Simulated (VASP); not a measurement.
Input of a VASP 6.6.1 run:

The input INCAR:

```
SYSTEM = GaP
  PREC = Accurate
  ENCUT = 520
  EDIFF = 1E-6
  ISMEAR = 0
  SIGMA = 0.05
  LREAL = .FALSE.
  LASPH = .TRUE.
  NELM = 100
  ALGO = Fast
  ISIF = 2
  LWAVE = .FALSE.
  LCHARG = .FALSE.
  GGA = PS
  NBANDS = 26
```

KPOINTS

```
regular mesh
0
G
  9 9 4
  0 0 0
```

POSCAR

```
GaP
1.0
    3.9662001622      0.0000000000      0.0000000000
   -1.9831000811      3.4348300969      0.0000000000
    0.0000000000      0.0000000000      5.9005159812
Ga P
2 2
Direct
    0.6666666667      0.3333333333      0.5000601198
    0.3333333333      0.6666666667      0.0000601198
    0.6666666667      0.3333333333      0.8627818285
    0.3333333333      0.6666666667      0.3627818285
```

Potentials or basis: VASP PAW PBE potentials, release 64 (Ga_d, P).

Run with:

```sh
$ cat potpaw_PBE.64/Ga_d/POTCAR potpaw_PBE.64/P/POTCAR > POTCAR
$ mpirun -np 1 vasp_std > vasp.out
```

Estimate the largest force.

2.416 eV/Å.

What does it give for the band gap on the k mesh?

0.45 eV, direct.

Forces on the atoms (eV/Å):
```
Ga   0.000  0.000 -2.416
Ga   0.000  0.000 -2.416
P    0.000  0.000  2.416
P    0.000  0.000  2.416
```

Caveat: the PAW data sets were made with another functional, which shifts forces and pressure a little; an odd mesh through Γ misses points on the zone boundary, where band edges often lie.

The PBEsol single point behind this (4 atoms in its input) took 95 s of wall time on one MPI rank of Intel Xeon Platinum 8488C (Sapphire Rapids). The host was shared with other jobs, which can slow a run.
